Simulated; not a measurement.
The system is CaTl.

```
Tl Ca
1.0
     3.84700    0.00000    0.00000
     0.00000    3.84700    0.00000
     0.00000    0.00000    3.84700
Tl Ca
1 1
Direct
  0.50000 0.50000 0.50000
  0.00000 0.00000 0.00000
```

```yaml
Program: an electronic-structure code
Task: relaxation of cell and atoms
Functional: revPBE
Potentials_or_basis: built-in PAW
Cutoff: "420 eV (not typed: the program's choice for these potentials)"
k_mesh: 7 × 7 × 7
Occupations: fermi-dirac, width 0.05 eV
Spin: no spin polarisation
```

At the start: volume 28.47 Å³/atom.

Q: Where does the relaxation end?

A: It ends after 5 steps and the volume is 30.64 Å³/atom (+7.6 %); space group Pm-3m (No. 221, to 0.05 Å).

Step by step:
| step | energy change (eV) | largest force (eV/Å) | volume (Å³) |
| --- | --- | --- | --- |
| 1 | 0.0000 | 0.0000 | 56.93 |
| 2 | -0.0289 | 0.0000 | 60.34 |
| 3 | -0.0300 | 0.0000 | 61.13 |
| 4 | -0.0300 | 0.0000 | 61.28 |
| 5 | -0.0308 | 0.0000 | 61.28 |

Final structure:
```xyz
2
Lattice="3.9425 0.0000 0.0000 0.0000 3.9425 0.0000 0.0000 0.0000 3.9425" Properties=species:S:1:pos:R:3 pbc="T T T"
Tl    1.9712    1.9712    1.9712
Ca    0.0000    0.0000    0.0000
```

Caveat: the plane-wave basis is chosen anew once the cell has moved, so the energies of steps on either side of that aren't comparable; the PAW data sets come from PBE, with cores solved anew for the run's functional, which leaves a small shift of forces and pressure.

The revPBE cell relaxation behind this (2 atoms in its input) took 6.3 s of wall time on 2 threads of Intel Xeon at 2.7 GHz, with a peak memory of 0.35 GiB. The command was `dft run input.yaml --threads 2 --pin off --max-ram 5632MiB --backend cpu --events-out ev --progress --plain --runs-dir out`. The host was shared, so the time is rough. The program was a development build.
